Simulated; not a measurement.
The system is CuO (Tenorite).

```xyz
4
Lattice="2.3418 -1.7113 0.0000 2.3418 1.7113 0.0000 -0.8500 0.0000 5.0579" Properties=species:S:1:pos:R:3 pbc="T T T"
Cu    0.7459   -0.8557    2.5289
Cu    1.1709    0.8557    0.0000
O     1.7043    0.2793    3.7934
O     2.1293   -0.2793    1.2645
```

```yaml
Program: an electronic-structure code
Task: relaxation of cell and atoms
Functional: r2SCAN
Dispersion: D4
Potentials_or_basis: built-in PAW
Cutoff: "500 eV (not typed: the program's choice for these potentials)"
k_mesh: 10 × 10 × 5
Occupations: fermi-dirac, width 0.05 eV
Spin: no spin polarisation
```

At the start: volume 10.13 Å³/atom.

**Question.** How do energy, volume and symmetry change on relaxing?

**Answer.** It ends after 13 steps and the volume is 10.63 Å³/atom (+4.9 %); space group P4_2/mmc (No. 131, to 0.05 Å).

The path:
```csv
step,energy change (eV),largest force (eV/Å),volume (Å³)
1,0.0000,0.2844,40.54
2,-0.0130,0.2297,40.49
3,-0.0446,0.0549,40.97
4,-0.0554,0.0312,41.29
5,-0.0751,0.0085,42.12
6,-0.0789,0.0036,42.37
7,-0.0792,0.0009,42.34
8,-0.0792,0.0000,42.38
9,-0.0868,0.0003,42.38
10,-0.0885,0.0007,42.48
11,-0.0893,0.0046,42.54
12,-0.0894,0.0003,42.53
13,-0.0896,0.0003,42.53
```

Final structure:
```xyz
4
Lattice="2.0368 -2.0334 0.1597 2.0368 2.0334 0.1597 -0.3943 0.0000 5.1039" Properties=species:S:1:pos:R:3 pbc="T T T"
Cu    0.8212   -1.0167    2.6318
Cu    1.0184    1.0167    0.0799
O     1.7410   -0.0014    3.9877
O     1.9382    0.0014    1.4357
```

Caveat: the plane-wave basis is chosen anew once the cell has moved, so the energies of steps on either side of that aren't comparable; the run has no spin polarisation; pairwise dispersion overbinds metals, which lowers pressure and volume; the PAW data sets come from PBE, with cores solved anew for the run's functional, which leaves a small shift of forces and pressure.

Cost: a run of the r2SCAN+D4 cell relaxation behind this (4 atoms in its input) needed 2.9 min on 2 threads of Arm Neoverse V1, with a peak memory of 0.57 GiB. Launch command: `dft run input.yaml --threads 2 --pin off --max-ram 5120MiB --backend cpu --events-out ev --progress --plain --runs-dir out`. The host was shared, and the program was a development build.
